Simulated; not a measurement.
# CaCO3: settings compared

input.yaml:

```yaml
crystal:
  lattice:
    - [2.50353257, 1.44541762, 5.70764294]
    - [-2.50353257, 1.44541762, 5.70764294]
    - [0.0, -2.89083523, 5.70764294]
  atoms:
    - { symbol: Ca, position: [0.0, 0.0, 0.0] }
    - { symbol: Ca, position: [0.5, 0.5, 0.5] }
    - { symbol: C, position: [0.25, 0.25, 0.25] }
    - { symbol: C, position: [0.75, 0.75, 0.75] }
    - { symbol: O, position: [0.495, 0.005, 0.25] }
    - { symbol: O, position: [0.25, 0.495, 0.005] }
    - { symbol: O, position: [0.005, 0.25, 0.495] }
    - { symbol: O, position: [0.505, 0.995, 0.75] }
    - { symbol: O, position: [0.75, 0.505, 0.995] }
    - { symbol: O, position: [0.995, 0.75, 0.505] }
  symmetry: { tolerance: 0.0003 }
kpoints:
  mp_grid: { grid: [4, 4, 4], shift: [0, 0, 0] }
magnetization:
  spin_polarized: false
scf:
  occupations: { method: fermi_dirac }
hamiltonian:
  pseudopotentials: { kind: paw }
  xc: r2scan
basis:
  ecutwfc: 500
output:
  forces: true
  stress: true
  eigenvalues: true
```

Run with:

```bash
dft run input.yaml --threads 1 --pin off --max-ram 2560MiB --backend cpu --events-out ev --progress --plain --runs-dir out
```

Origin of the cell: a database entry, scaled a little.

The smearing width isn't typed, so it takes its default of 0.1 eV.

Output of this run (shortened):

```
Warning: crystal.lattice misses the space group found at crystal.symmetry.tolerance 3.0e-4 in a digit that the deck types, which is why this is a warning: making the lattice exact moves one o […]
Pseudopotentials: kind: paw
Pseudopotential: Ca, paw, valence charge 10, recommended cutoff 500 eV (meta_gga), Ca.paw
Pseudopotential: C, paw, valence charge 4, recommended cutoff 500 eV (meta_gga), C.paw
Pseudopotential: O, paw, valence charge 6, recommended cutoff 500 eV (meta_gga), O.paw
Functional definition: r2SCAN
  exchange = r2scan_x(k0 = k0, k1 = k1, a1 = a1)
  correlation = r2scan_c
Crystal: 10 atoms, lattice volume = 123.924 Å³
Basis set: ecut = 500 eV, 3153 PW (Γ), exchange–correlation on 192×192×192 points (64 copies of the dense FFT grid, shifted against one another)
Bands: 42, of which v1, the nominal top of the filled ones, is band 32 counted from 1 (31 counted from 0)
[… 12 lines left out …]
Initial density: superposition of atomic densities (neutral atoms: chi_scale 0, normalization atom), corrected by the library's trained network
Functional: x = r2scan, c = r2scan; τ floored in thin density (d = 2e-4 eV/Å³)
SCF iter   1: F=—  HF=-7565.825369 eV  Δρ=9.04e-3  dr2=7.79e-2  dr2_τ=1.41e0
SCF iter   2: F=—  HF=-7566.049607 eV  Δρ=4.50e-3  dr2=1.17e-2  dr2_τ=2.60e-3  defer=23
SCF iter   3: F=—  HF=-7566.046005 eV  Δρ=1.09e-3  dr2=8.82e-4  dr2_τ=1.36e-4  defer=10
SCF iter   4: F=—  HF=-7566.045823 eV  Δρ=2.58e-4  dr2=4.65e-5  dr2_τ=1.03e-5  defer=10
SCF iter   5: F=—  HF=-7566.045957 eV  Δρ=4.83e-5  dr2=3.33e-6  dr2_τ=6.04e-7  defer=10
SCF iter   6: F=—  HF=-7566.045958 eV  Δρ=1.18e-5  dr2=1.62e-7  dr2_τ=1.87e-8  defer=10
SCF iter   7: F=-7566.045958 eV  HF=-7566.045958 eV  Δρ=1.81e-6  dr2=4.59e-9  dr2_τ=2.78e-10
SCF 1 converged in 7 iterations: F = -7566.045958 eV  dr2 = 4.59e-9
SCF converged after 7 iterations
Free energy (F): -7566.045958 eV
Harris-Foulkes:  -7566.045958 eV  (|F-HF|=3.28e-9)
Internal energy: -7566.045958 eV  (E = F + TS)
E sigma→0 (E₀):  -7566.045958 eV
Fermi energy:    7.491375 eV
--- Per-component energies (eV) ---
  E_band       = -512.836137
  E_kinetic    = 1817.152699
  E_local      = -4312.345483  (includes V_loc(G=0)·N_el)
  E_nonlocal   = 469.706102
  E_hartree    = 1481.350098
  E_xc         = -809.838539
  E_vxc        = -1158.285348  (∫ρ·V_xc dr)
  E_paw        = -2895.675926  (= ΣΔE_a)
  E_vpaw       = -365.965043  (= ΣTr[D̂ρ^β])
  E_aug_tail   = 0.006179  (compensation charges beyond the density's cutoff)
  E_vtau       = 74.191960  (kinetic-family band-sum trace: ∫τ·v_τ [+ j·A + Jᵃ·Aᵃ] dr)
  E_ewald      = -3315.718565
  E_core_change = -0.682524  (= ΣΔE_core)
  E_smearing   = -0.000000  (= −TS)
  Σ components = -7566.045958   (vs F -7566.045958, Δ=0.00e0)
--- Forces (eV/Å), atoms counted from 1 ---
  atom   1  Ca     0.000000     0.000000     0.000000
  atom   2  Ca    -0.000000    -0.000000    -0.000000
[… 3 lines left out …]
  atom   6  O     -2.558804     4.431979    -0.000000
  atom   7  O     -2.558804    -4.431979     0.000000
  atom   8  O     -5.117608     0.000000    -0.000000
  atom   9  O      2.558804    -4.431979     0.000000
  atom  10  O      2.558804     4.431979    -0.000000
  max |Σ_I F_I| component: 8.88e-16 eV/Å
--- Stress (GPa, compression-positive) ---
       20.687345      -0.000000       0.000000
       -0.000000      20.687345      -0.000000
        0.000000      -0.000000      -2.799724
  P = ⅓ Tr σ = 12.8583 GPa (128.583 kbar)
```

The same input was run again with these changes:

1. `kpoints.mp_grid.grid` [4, 4, 4] → [3, 3, 3]; `kpoints.mp_grid.shift` [0, 0, 0] → [0.5, 0.5, 0.5]
2. `basis.xc_grid` default → 1; `accuracy` default → medium
3. `kpoints.mp_grid.shift` [0, 0, 0] → [0.5, 0.5, 0.5]; `hamiltonian.xc` r2scan → pbe; `crystal.symmetry` { tolerance: 0.0003 } → { detect: false }
4. `kpoints.mp_grid.grid` [4, 4, 4] → [2, 2, 2]

```tsv
run	end	SCF iterations	P (GPa)	max force component (eV/Å)	moment (μB)	ΔE(σ→0) (meV/atom)
base	converged	7	12.86	5.118	–	0
1	converged	7	12.86	5.117	–	0.03
2	converged	7	12.86	5.117	–	-0.03
3	converged	6	16.59	5.583	–	–
4	converged	7	12.85	5.116	–	1.23
```

Energies are compared only where functional, datasets, charge and starting cell are the same.

Caveats of the base run: the database entry stands far from equilibrium and may be faulty.

The base run ran for 11 s on 1 thread of Intel(R) Xeon(R) Platinum 8488C (Sapphire Rapids), with other jobs on the host, peak memory 0.98 GiB, from the program's own first density.
